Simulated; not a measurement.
# In2Pt: enthalpy against pressure

In2Pt, Fm-3m, a = 6.404 Å. The structure is a COD entry; whether it is the stable form wasn't checked. The program: r2SCAN, PAW, 500 eV, Γ-centred 12×12×12 mesh on 3 atoms, Gaussian smearing 0.10 eV; no spin polarisation. Cell and atoms are relaxed at each pressure, and no other structure is tried, so the rows at high pressure may lie past a change of phase. y is the enthalpy over the state at zero pressure; there V0 = 21.890 Å³/atom. The pressures are the targets, met within 0.03 GPa.

| P (GPa) | y (eV/atom) |
| --- | --- |
| -3.0 | -0.4160 |
| 0.0 | 0.0000 |
| 3.0 | 0.4045 |
| 8.0 | 1.0576 |
| 15.0 | ? |
| 30.0 | 3.7118 |
| 60.0 | 6.9695 |

Question: Fit y = c1 P + c2 P² + c3 P³ to the other rows, say what c1 and c2 mean, and predict the missing value.

Answer: Least squares on the rows shown. y = 0.13627 P − 0.00050145 P² + 2.7722×10⁻⁶ P³. Since dH/dP = V, c1 is V0: 0.13627 eV/GPa × 160.2 = 21.830 Å³ against 21.890; c2 = −V0/(2B0) gives B0 = 136 GPa, where a Birch–Murnaghan fit to the volumes of the same runs (not shown) gives 108 GPa: a cubic over this range folds the higher terms into c2. At P = 15.0 the fit asked for gives 1.9406 eV/atom. The run gave 1.9359 eV/atom, so the fit is 0.0047 eV/atom too high, 0.064 % of the span of the series, against an rms of 0.0014 eV/atom on the fitted rows. With a term in P⁴ added, a fit to the same known rows predicts 1.9345 eV/atom, so most of the miss is curvature that the known rows already hold.

Spin–orbit coupling is left out, which can shift energies with elements as heavy as these.

Run times: 7 of the runs behind this (inputs of 3 atoms) took 69 to 90 s of wall time each (median 76 s), on one thread of Arm Neoverse V1 (where recorded). Of these: r2SCAN cell relaxation, 90 s. Launch command of the longest: `dft run input.yaml --threads 1 --pin off --max-ram 2560MiB --backend cpu --events-out ev --progress --plain --runs-dir out`. Some hosts were shared, so the times are rough. The program was a development build.
